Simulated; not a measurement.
Run this with the DFT code, driven from Python and show what comes out.

Contents of `cd2tese.extxyz`:
```text
4
Lattice="2.24723648 1.29744259 7.33187296 -2.24723648 1.29744259 7.33187296 0.0 -2.59488518 7.33187296" Properties=species:S:1:pos:R:3 pbc="T T T"
Cd   -0.00000000   -0.00000000    0.11077808
Cd   -0.00000000   -0.00000000   10.88826312
Te    0.00000000    0.00000000   13.72590999
Se    0.00000000    0.00000000    2.76959441
```

`mass_cd2tese.py`:
```python
"""Effective masses of Cd2TeSe by finite differences."""

import logging
import sys

import dft as az
import numpy as np

logging.basicConfig(stream=sys.stdout, format="[%(levelname)s] %(message)s")
logger = logging.getLogger("cd2tese")
logger.setLevel(logging.INFO)

FUNCTIONAL = "pbesol"
FILLING = "fixed"


def main() -> None:
    cell = az.Crystal.from_extxyz("cd2tese.extxyz")

    calculation = cell.calculation()
    calculation = calculation.kpoints(6).functional(FUNCTIONAL)
    calculation = calculation.occupations(FILLING)
    # find the band extrema among the mesh points first
    outcome = calculation.band_table().run()
    rep = outcome.report
    levels = np.array(rep["eigenvalues_ev"])
    filled = round(rep["n_electrons"] / 2)
    edges = {"top filled band": (filled - 1, levels[:, filled - 1].argmax()), "lowest empty band": (filled, levels[:, filled].argmin())}
    gap = levels[:, filled].min() - levels[:, filled - 1].max()
    logger.info(f"gap on the mesh {gap:.3f} eV")
    if gap <= 0.05:
        logger.info("no gap: band-edge masses have no meaning here")
        edges = {}
    reciprocal = 2 * np.pi * np.linalg.inv(outcome.lattice.cell_ang).T
    step = 0.008  # 1/A

    # m/m_e = (hbar^2/m_e) / (d2E/dk2), with hbar^2/m_e = 7.61996 eV A^2
    pairs = [(0, 1), (0, 2), (1, 2)]
    moves = [sign * axis for axis in np.eye(3) for sign in (-1, 1)]
    moves += [s1 * np.eye(3)[i] + s2 * np.eye(3)[j] for i, j in pairs for s1 in (1, -1) for s2 in (1, -1)]
    for name, (band, index) in edges.items():
        together = int(np.sum(np.abs(levels[index] - levels[index, band]) < 2e-3))
        print(name, "at k =", np.round(rep["kpoints_frac"][index], 4), f"E = {levels[index, band]:.4f} eV, degeneracy {together}")
        centre = np.array(rep["kpoints_frac"][index]) @ reciprocal
        points = [centre] + [centre + step * move for move in moves]
        table = calculation.band_structure(points, intervals=1, cartesian=True).run().band_structure().channels[0].eigenvalues_ev
        if together > 1:
            level = np.flatnonzero(np.abs(levels[index] - levels[index, band]) < 2e-3)
            along = (table[1, level] + table[2, level] - 2 * table[0, level]) / step ** 2
            print("  degenerate level, no single mass tensor; masses of its branches along x:", np.round(7.61996 / along, 3), "m_e")
            continue
        e = table[:, band]
        hessian = np.diag((e[1:7:2] + e[2:7:2] - 2 * e[0]) / step ** 2)
        for (i, j), (pp, pm, mp, mm) in zip(pairs, e[7:].reshape(3, 4)):
            hessian[i, j] = hessian[j, i] = (pp - pm - mp + mm) / (4 * step ** 2)
        curvatures, axes = np.linalg.eigh(hessian)
        slope = (e[2:7:2] - e[1:7:2]) / (2 * step)
        print("  slope (eV A):", np.round(slope, 3) + 0.0, "" if np.abs(slope).max() < 0.05 else "- no extremum here, so these are local curvatures and no band-edge masses")
        for curvature, axis in zip(curvatures, axes.T):
            print(f"  principal mass {7.61996 / curvature:8.3f} m_e along", np.round(axis, 2) + 0.0)


if __name__ == "__main__":
    main()
```

```console
$ python mass_cd2tese.py
DeckWarning: basis.ecutwfc = 420 eV, auto-derived from the records' recommended cutoffs: set by Cd (normal level)
[INFO] gap on the mesh 0.109 eV
top filled band at k = [0. 0. 0.] E = 7.0845 eV, degeneracy 2
  degenerate level, no single mass tensor; masses of its branches along x: [-0.021 -0.772] m_e
lowest empty band at k = [0. 0. 0.] E = 7.1933 eV, degeneracy 1
  slope (eV A): [0. 0. 0.]
  principal mass    0.042 m_e along [0. 0. 1.]
  principal mass    0.021 m_e along [-1.  0.  0.]
  principal mass    0.021 m_e along [ 0. -1.  0.]
```
(Warnings from the package without file and line.)

Notes:
- Semilocal gaps usually lie well under measured ones.
- The computed bands are complete only to about 5.5 eV above the Fermi level.
- The structure comes from a database of computed cells and needn't be a stable or known phase.
- Gaps and levels are Kohn-Sham values on a finite set of k-points, without spin-orbit coupling.
- The masses are finite-difference curvatures at extrema found on a coarse mesh, which needn't be the true band edges; a step that is long against the gap makes them too heavy. At a valence maximum the curvature is negative (the hole mass is its size); mixed signs mark a saddle. Spin-orbit coupling is left out, and light masses scale with the Kohn-Sham gap.
- Wall time of the script: 62 s on 1 thread of Arm Neoverse V2, on a shared host, peak memory 0.52 GiB.
